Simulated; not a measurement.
BaGaSi under pressure

Theory: DFT PBE, scalar-relativistic, plane waves, PAW. Settings: 420 eV cutoff, 12×12×8 k-mesh, Gaussian smearing of 0.10 eV, no spin polarisation.

Starting point, cell and atoms relaxed:

```xyz
3
Lattice="4.2702 0.0000 0.0000 -2.1351 3.6981 0.0000 0.0000 0.0000 5.1362" Properties=species:S:1:pos:R:3 pbc="T T T"
Ba    0.0000    0.0000    0.0000
Ga    0.0000    2.4654    2.5681
Si    2.1351    1.2327    2.5681
```

Cell and atoms are relaxed at each pressure within the symmetry of the start, at zero temperature, so transitions that lower the symmetry aren't seen. The k-mesh given is that at zero pressure and may differ at others. a, b and c are the lengths of the cell vectors above.

| P (GPa) | V (Å³/atom) | V/V0 | a (Å) | b (Å) | c (Å) |
| --- | --- | --- | --- | --- | --- |
| -1 | 27.66 | 1.023 | 4.299 | 4.299 | 5.183 |
| 0 | 27.04 | 1.000 | 4.270 | 4.270 | 5.136 |
| 1 | 26.50 | 0.980 | 4.248 | 4.248 | 5.087 |
| 4 | 25.15 | 0.930 | 4.184 | 4.184 | 4.977 |
| 12 | 22.77 | 0.842 | 4.070 | 4.070 | 4.760 |
| 25 | 20.23 | 0.748 | 3.957 | 3.957 | 4.477 |
| 50 | 17.30 | 0.640 | 3.841 | 3.841 | 4.064 |

Q: What bulk modulus and pressure derivative fit these points?

A: A third-order Birch–Murnaghan fit gives B0 = 51 GPa and B0' = 3.6.

Q: Which cell vector or vectors give way most up to 50 GPa?

A: c: the changes are a -10.1 %, b -10.1 %, c -20.9 %.

1 further run of this set didn't finish or converge.

Run times: 7 of the runs behind this (inputs of 3 atoms) needed 34 s to 1.8 min of wall time each (median 64 s), on 1 to 2 threads of Intel Xeon 6975P-C (Granite Rapids), where recorded. Of these: PBE cell relaxation, 34 s on 2 threads. Some hosts were shared with other jobs. The program was a development build.
